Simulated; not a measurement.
Straining TaRu

These are results of an electronic-structure code, DFT PBEsol, scalar-relativistic, plane waves, PAW, not measurements. (420 eV cutoff, 14×14×12 k-mesh, Gaussian smearing of 0.10 eV, no spin polarisation)

Starting point, cell and atoms relaxed:

```
CELL_PARAMETERS angstrom
3.02346 0.00000 0.00000
0.00000 3.02346 0.00000
0.00000 0.00000 3.38723
ATOMIC_POSITIONS crystal
Ta 0.50000 0.50000 0.50000
Ru 0.00000 0.00000 0.00000
```

Deformation: biaxial strain in the a-b plane, with the length and tilt of c and the atoms relaxed, all within the symmetry that the strain leaves. Energies are extrapolated to zero smearing. Stress is positive in compression, on the Cartesian axes of the cell above. The stress doesn't run one way along the series: the crystal is soft here and the free axes or atoms switch branch.

Spin–orbit coupling is left out, which can shift energies with elements as heavy as these.

| strain (%) | ΔE (meV/atom) | a (Å) | b (Å) | c (Å) | σxx (GPa) | σyy (GPa) | σzz (GPa) |
| --- | --- | --- | --- | --- | --- | --- | --- |
| -4.5 | 76.4 | 2.887 | 2.887 | 3.583 | 16.54 | 16.54 | 0.05 |
| -3.0 | 36.3 | 2.933 | 2.933 | 3.513 | 11.13 | 11.13 | -0.03 |
| -1.5 | 9.3 | 2.978 | 2.978 | 3.442 | 6.27 | 6.27 | 0.00 |
| +0.0 | 0.0 | 3.023 | 3.023 | 3.387 | 0.02 | 0.02 | 0.00 |
| +1.5 | 8.7 | 3.069 | 3.069 | 3.334 | -5.49 | -5.49 | 0.00 |
| +3.0 | 29.4 | 3.114 | 3.114 | 3.247 | -6.80 | -6.80 | -0.01 |
| +4.5 | 33.3 | 3.160 | 3.160 | 3.072 | 3.84 | 3.84 | -0.01 |

Wall times with 2 atoms in the input, where recorded: PBEsol single point, 4.3 s; PBEsol cell relaxation (6 runs), 19 to 37 s each. They ran on one thread (processor not recorded). Each time covers all that its run computed. The program was a development build.
